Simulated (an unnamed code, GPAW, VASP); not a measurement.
YN: 3 runs at one level of theory

```
Y N
1.0
     0.00000    2.43850    2.43850
     2.43850    0.00000    2.43850
     2.43850    2.43850    0.00000
Y N
1 1
Direct
  0.00000 0.00000 0.00000
  0.50000 0.50000 0.50000
```

Alike in all runs: task single point; functional PBE; k mesh 9 × 9 × 9; occupations gaussian, width 0.1 eV; no spin polarisation; no spin-orbit coupling. Pressure is positive in compression and, in plane waves, holds the error of the finite cutoff.

```json
{"program and potentials": "GPAW, GPAW PAW data sets (gpaw-data 1.2.1)", "plane-wave cutoff (eV)": "800", "notes": "-", "pressure (GPa)": "1.74"}
{"program and potentials": "unnamed code, all-electron LAPW, scalar-relativistic", "plane-wave cutoff (eV)": "-", "notes": "-", "pressure (GPa)": "2.98"}
{"program and potentials": "VASP, PBE PAW files N, Y_sv, release 54, 520 eV", "plane-wave cutoff (eV)": "520", "notes": "-", "pressure (GPa)": "2.76"}
```

The pressure spans 1.74 (GPAW, GPAW PAW data sets (gpaw-data 1.2.1)) to 2.98 GPa (unnamed code, all-electron LAPW, scalar-relativistic), with all-electron results at 2.98.

Differences between rows come from potentials, basis sets and numerical settings, since the functional is the same but for its coding. Runs on potential files found faulty are left out.

Cost of the runs:

|  | GPAW | unnamed code | VASP |
| --- | --- | --- | --- |
| wall time | - | 5 s | - |
| run on | 1 thread | 1 thread | 1 core |
| processor | Arm Neoverse V1 | Arm Neoverse V2 | Intel Xeon 6975P-C (Granite Rapids) |
| launch command | `OMP_NUM_THREADS=1 python run.py` | `dft run input.yaml --threads 1 --pin off --max-ram 3072MiB --backend cpu --events-out ev --progress --plain --runs-dir out` | `mpirun -np 1 vasp_std > vasp.out` |

Each time is that of a single run on a host shared with other jobs, which can slow it. A time includes anything else that the run computed. The unnamed code was a development build.
